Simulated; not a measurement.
K3VS4: field gradients at two levels of theory

Cell: a Materials Project structure (computed, not necessarily an observed phase) whose atoms were relaxed with PBE, the cell held.

```cif
data_K3VS4
_symmetry_space_group_name_H-M 'Pnma'
_symmetry_Int_Tables_number 62
_cell_length_a 9.1511
_cell_length_b 10.5830
_cell_length_c 9.2085
_cell_angle_alpha 90.000
_cell_angle_beta 90.000
_cell_angle_gamma 90.000
loop_
_atom_site_label
_atom_site_type_symbol
_atom_site_symmetry_multiplicity
_atom_site_Wyckoff_symbol
_atom_site_fract_x
_atom_site_fract_y
_atom_site_fract_z
K1 K 8 d 0.0531 0.9550 0.2077
K2 K 4 c 0.1381 0.2500 0.4167
V V 4 c 0.7833 0.7500 0.0144
S17 S 8 d 0.3317 0.0819 0.0510
S18 S 4 c 0.1975 0.2500 0.7520
S22 S 4 c 0.9997 0.2500 0.0798
```

One atom of each set is listed.

First run. Computed with an electronic-structure code: DFT, PBE, plane waves and PAW, scalar-relativistic, 420 eV cutoff, Γ-centred 3×3×3 k-points, Fermi–Dirac smearing 0.02 eV.

```csv
site,V_zz (10²¹ V/m²),η
K1,1.23,0.67
K2,1.58,0.62
V,-0.66,0.72
S17,0.83,0.13
S18,1.67,0.44
S22,0.80,0.66
```

Second run. The same atoms and settings, except that the functional is LDA.

(1) Given the first result, estimate the second.

Answers

(1) 

```tsv
site	V_zz	η	change of V_zz
K1	1.16	0.74	-0.07
K2	1.46	0.58	-0.12
V	-0.65	0.75	+0.01
S17	0.36	0.12	-0.47
S18	1.13	0.69	-0.54
S22	-0.39	0.70	–
```

The largest change of V_zz along a kept axis is on S18, from 1.67 to 1.13. In per cent, |V_zz| changes by -8 to -6 on K, -1 on V, -57 to -32 on S (all sites that start above 0.5, bar those whose gradient vanishes or changes sign or whose main axis turns by over 40°). Where |V_zz| stays above 0.1 and the axes keep their order, η moves most on S18, from 0.44 to 0.69. On S22 the largest principal value lies along another axis in the second run, so the two V_zz can't be compared directly.

For the second run: The largest force is 0.4 eV/Å, so the atoms aren't at the calculated equilibrium and relaxing them would move these values.

Of two timed runs behind this (inputs of 32 atoms), the shorter took 34 s of wall time and the longer 75 s, on 4 threads of Arm Neoverse V2. Launch command: `dft run input.yaml --threads 4 --pin off --max-ram 10240MiB --backend cpu --events-out ev --progress --plain --runs-dir out`. The hosts were shared, and the program was a development build.
